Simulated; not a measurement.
Relaxation of ZrPt3

All numbers below come from DFT PBEsol, scalar-relativistic, plane waves, PAW. Settings: 420 eV cutoff, 10×10×10 k-mesh, Gaussian smearing of 0.10 eV, no spin polarisation.

What was changed: relaxed at -3 GPa.

Spin–orbit coupling is left out, which can shift energies with elements as heavy as these.

Command:

```bash
dft run input.yaml --threads 1 --pin off --max-ram 2560MiB --backend cpu --events-out ev --progress --plain --runs-dir out
```

Input:

```yaml
crystal:
  lattice:
    - [4.0345123451, 0.0, 0.0]
    - [0.0, 4.0345123451, 0.0]
    - [0.0, 0.0, 4.0345123451]
  atoms:
    - { symbol: Zr, position: [0.0, 0.0, 0.0] }
    - { symbol: Pt, position: [0.0, 0.5, 0.5] }
    - { symbol: Pt, position: [0.5, 0.0, 0.5] }
    - { symbol: Pt, position: [0.5, 0.5, 0.0] }
basis:
  ecutwfc: 420
kpoints:
  mp_grid: { grid: [10, 10, 10] }
hamiltonian:
  xc: pbesol
scf:
  occupations: { method: gaussian, width: 0.1 }
output:
  forces: true
  stress: true
  eigenvalues: true
relax:
  adjacent_minimum: "off"
  f_tol: 0.008
  max_steps: 50
  cell: { stress_tol: 0.08, p_target: -3.0 }
```

F is the free energy. Steps run on the plane waves of an earlier cell, but the last one, and at times one on the way, on a freshly chosen basis, so a repeated geometry can differ a little in energy. The relaxation lowers the enthalpy F + PV at the target pressure, so F itself can rise.

At step 2 F + PV rises: a step can overshoot before the optimiser corrects it.

Steps:

| step | F − F(1) (eV) | largest force component (eV/Å) | V (Å³/atom) | P (GPa) |
| --- | --- | --- | --- | --- |
| 1 | 0.0000 | 0.000 | 16.418 | -6.56 |
| 2 | 0.0031 | 0.000 | 15.507 | 7.75 |
| 3 | -0.0295 | 0.000 | 16.181 | -3.30 |
| 4 | -0.0312 | 0.000 | 16.160 | -2.99 |
| 5 | -0.0309 | 0.000 | 16.160 | -2.99 |

Relaxed structure:

```xyz
4
Lattice="4.0133 0.0000 0.0000 0.0000 4.0133 0.0000 0.0000 0.0000 4.0133" Properties=species:S:1:pos:R:3 pbc="T T T"
Zr    0.0000    0.0000    0.0000
Pt    0.0000    2.0067    2.0067
Pt    2.0067    0.0000    2.0067
Pt    2.0067    2.0067    0.0000
```

Symmetry: Pm-3m, No. 221, cubic system. The conventional cell has a = 4.013 Å, b = 4.013 Å, c = 4.013 Å, α = 90.00°, β = 90.00°, γ = 90.00°. Zr (site symmetry m-3m) is surrounded by 12 Pt at 2.84 Å. Pt (site symmetry 4/mmm) has 4 Zr at 2.84 Å and 8 Pt at 2.84 Å as nearest neighbours.

The run converged. It took 39 s on 1 thread of Arm Neoverse V2, on a shared host, peak memory 0.37 GiB.